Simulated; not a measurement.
Input and command of a calculation (plane waves; scalar-relativistic PAW potentials unless the input names others):

```yaml
crystal:
  lattice:
    - [4.0007768068, 0.0, 0.0]
    - [0.0, 5.6579528202, 0.0]
    - [0.0, 0.0, 15.4813752687]
  atoms:
    - { symbol: Ga, position: [-0.5, 0.230675085, -0.0067771184] }
    - { symbol: As, position: [0.0, 0.8021775074, 0.0187808442] }
    - { symbol: Ga, position: [-1.0, 0.9108151659, 0.1736076071] }
    - { symbol: As, position: [-0.5, 1.1538483043, 0.1535908549] }
    - { symbol: Ga, position: [-1.5, 1.3854400424, 0.2846180251] }
    - { symbol: As, position: [-1.0, 1.6290786843, 0.2937346373] }
    - { symbol: Ga, position: [-2.0, 1.7822513821, 0.4409574803] }
    - { symbol: As, position: [-1.5, 2.115527413, 0.4135703467] }
    - { symbol: Ru, position: [-1.5, 2.3383772982, 0.5427872755] }
    - { symbol: Ru, position: [-1.5, 2.8394792235, 0.5398895354] }
    - { symbol: Ru, position: [-1.0, 2.581475217, 0.5943906002] }
    - { symbol: Ru, position: [-1.0, 3.0921055766, 0.5948657298] }
    - { symbol: Ru, position: [-1.5, 2.5940656232, 0.6948706638] }
    - { symbol: Ru, position: [-1.5, 3.0805393448, 0.6953921192] }
    - { symbol: Ru, position: [-1.0, 2.834857426, 0.7426667905] }
    - { symbol: Ru, position: [-1.0, 3.3320649457, 0.7394343135] }
    - { symbol: Ru, position: [-1.5, 2.8235078398, 0.8440910176] }
    - { symbol: Ru, position: [-1.5, 3.3339606898, 0.8382577252] }
    - { symbol: Ru, position: [-1.0, 3.0753537419, 0.9003992815] }
    - { symbol: Ru, position: [-1.0, 3.5681854283, 0.8981980166] }
basis:
  ecutwfc: 420
  xc_grid: 4
kpoints:
  mp_grid: { grid: [9, 6, 2] }
hamiltonian:
  xc: pbesol
scf:
  occupations: { method: gaussian, width: 0.1 }
  initial_density: { chi_scale: 0.0 }
output:
  forces: true
  eigenvalues: true
  stress: true
```

```bash
dft run input.yaml --threads 4 --pin off --max-ram 8192MiB --backend cpu --events-out ev --progress --plain --runs-dir out
```

Abridged log:
```
Pseudopotentials: kind: paw
Pseudopotential: Ga, paw, valence charge 13, recommended cutoff 420 eV (normal)
Pseudopotential: As, paw, valence charge 15, recommended cutoff 420 eV (normal)
Pseudopotential: Ru, paw, valence charge 16, recommended cutoff 420 eV (normal)
Functional definition: PBEsol
Crystal: 20 atoms, lattice volume = 350.440 Å³
Basis set: ecut = 420 eV, 6885 PW (Γ), exchange–correlation on 108×160×432 points (64 copies of the dense FFT grid, shifted against one another)
Bands: 183, of which v1, the nominal top of the filled ones, is band 152 counted from 1 (151 counted from 0)
Symmetry: 2 space group operations
Space group: Pm (ITA 6), of the structure as read, at distance tolerance 7.1e-5 Å
k-points: 40 of 108 (time reversal used)
Initial density: superposition of atomic densities (chi_scale 0, normalization cell)
Initial wavefunctions: pseudopotential atomic-orbital guess
Functional: x = pbesol(κ = 0.804, μ = 0.12345679), c = pbesol(β = 0.046)
SCF iter   1: F=—  HF=-104028.557363 eV  |F-HF|=—  |Δ(HF+E_count)|=         —  Δρ=8.70e-2  dr2=2.89e1  ethr=3.10e-3  ⟨swp⟩=6.0  Hψ=24308  notcnv=0  defer=16
SCF iter   2: F=—  HF=-104030.052028 eV  |F-HF|=—  |Δ(HF+E_count)|=    1.49e0  Δρ=8.98e-2  dr2=3.76e1  ethr=3.10e-3  ⟨swp⟩=3.1  Hψ=17502  notcnv=0  defer=861
SCF iter   3: F=—  HF=-104019.838426 eV  |F-HF|=—  |Δ(HF+E_count)|=    1.02e1  Δρ=6.59e-3  dr2=1.28e-1  ethr=3.10e-3  ⟨swp⟩=2.6  Hψ=15017  notcnv=0  defer=793
SCF iter   4: F=—  HF=-104019.802179 eV  |F-HF|=—  |Δ(HF+E_count)|=   3.62e-2  Δρ=2.83e-3  dr2=4.34e-2  ethr=4.21e-5  ⟨swp⟩=2.0  Hψ=13209  notcnv=0  defer=819
SCF iter   5: F=—  HF=-104019.792266 eV  |F-HF|=—  |Δ(HF+E_count)|=   9.91e-3  Δρ=6.46e-4  dr2=1.22e-3  ethr=1.43e-5  ⟨swp⟩=2.0  Hψ=9883  notcnv=0  defer=819
SCF iter   6: F=—  HF=-104019.792316 eV  |F-HF|=—  |Δ(HF+E_count)|=   4.98e-5  Δρ=2.89e-4  dr2=3.42e-4  ethr=4.02e-7  ⟨swp⟩=2.0  Hψ=12601  notcnv=0  defer=819
SCF iter   7: F=—  HF=-104019.792259 eV  |F-HF|=—  |Δ(HF+E_count)|=   5.69e-5  Δρ=7.61e-5  dr2=2.49e-5  ethr=1.13e-7  ⟨swp⟩=2.0  Hψ=10157  notcnv=0  defer=819
SCF iter   8: F=—  HF=-104019.792743 eV  |F-HF|=—  |Δ(HF+E_count)|=   4.83e-4  Δρ=2.49e-5  dr2=2.90e-6  ethr=8.18e-9  ⟨swp⟩=2.0  Hψ=10046  notcnv=0  defer=819
SCF iter   9: F=—  HF=-104019.792743 eV  |F-HF|=—  |Δ(HF+E_count)|=   5.98e-7  Δρ=9.98e-6  dr2=5.07e-7  ethr=9.55e-10  ⟨swp⟩=2.0  Hψ=10040  notcnv=0  defer=819
SCF iter  10: F=-104019.792743 eV  HF=-104019.792743 eV  |F-HF|=4.49e-8  |Δ(HF+E_count)|=   6.23e-8  Δρ=3.85e-6  dr2=8.04e-8  ethr=3.29e-11  ⟨swp⟩=12.2  Hψ=34318  notcnv=0
SCF 1 converged in 10 iterations: F = -104019.792743 eV  dr2 = 8.04e-8
SCF converged after 10 iterations
Free energy (F): -104019.792743 eV
Harris-Foulkes:  -104019.792743 eV  (|F-HF|=4.49e-8)
Internal energy: -104019.728508 eV  (E = F + TS)
E sigma→0 (E₀):  -104019.760626 eV
Entropy (-TS):   -0.064235 eV (-3.212 meV/atom)
Fermi energy:    15.106420 eV
--- Forces (eV/Å), atoms counted from 1 ---
  atom   1  Ga     0.00000000    -0.00030802    -0.00203647
  atom   2  As     0.00000000     0.00081017    -0.00124066
  atom   3  Ga     0.00000000     0.00122789     0.00112065
  atom   4  As     0.00000000     0.00026192     0.00084551
  atom   5  Ga     0.00000000    -0.00105571     0.00210575
  atom   6  As     0.00000000    -0.00022995    -0.00002007
  atom   7  Ga     0.00000000    -0.00161987     0.00032433
  atom   8  As     0.00000000     0.00031765    -0.00022242
  atom   9  Ru     0.00000000     0.00099894    -0.00193597
  atom  10  Ru     0.00000000    -0.00015641    -0.00010589
  atom  11  Ru     0.00000000    -0.00351014    -0.00006023
  atom  12  Ru     0.00000000     0.00144649    -0.00121493
  atom  13  Ru     0.00000000    -0.00118003     0.00073776
  atom  14  Ru     0.00000000    -0.00046600     0.00000318
  atom  15  Ru     0.00000000    -0.00112147     0.00003008
  atom  16  Ru     0.00000000    -0.00165975    -0.00087475
  atom  17  Ru     0.00000000     0.00360590    -0.00045109
  atom  18  Ru     0.00000000    -0.00173463     0.00437060
  atom  19  Ru     0.00000000     0.00212509    -0.00013638
  atom  20  Ru     0.00000000     0.00225249    -0.00123428
--- Stress (GPa, compression-positive) ---
       10.627104       0.000000       0.000000
        0.000000      -8.122400       3.358139
        0.000000       3.358139       0.004151
  P = ⅓ Tr σ = 0.8363 GPa (8.363 kbar)
```

Apart from outputs, empty bands and the relaxation, which only the reference makes, the input differs from a reference run on usual settings in scf.initial_density.chi_scale: not typed → 0.0; basis.xc_grid: not typed → 4. The reference, at the same geometry, ended its own course with pressure 0.84 GPa, largest force 0.005 eV/Å, no gap on the mesh. This run converged in 10 SCF iterations with an energy at zero smearing within 0.01 meV/atom of the reference's, pressure 0.84 GPa, largest force 0.005 eV/Å, no gap on the mesh.

Time: 41 s on 4 threads of Intel(R) Xeon(R) 6975P-C (Granite Rapids), on a shared host, peak memory 2.9 GiB.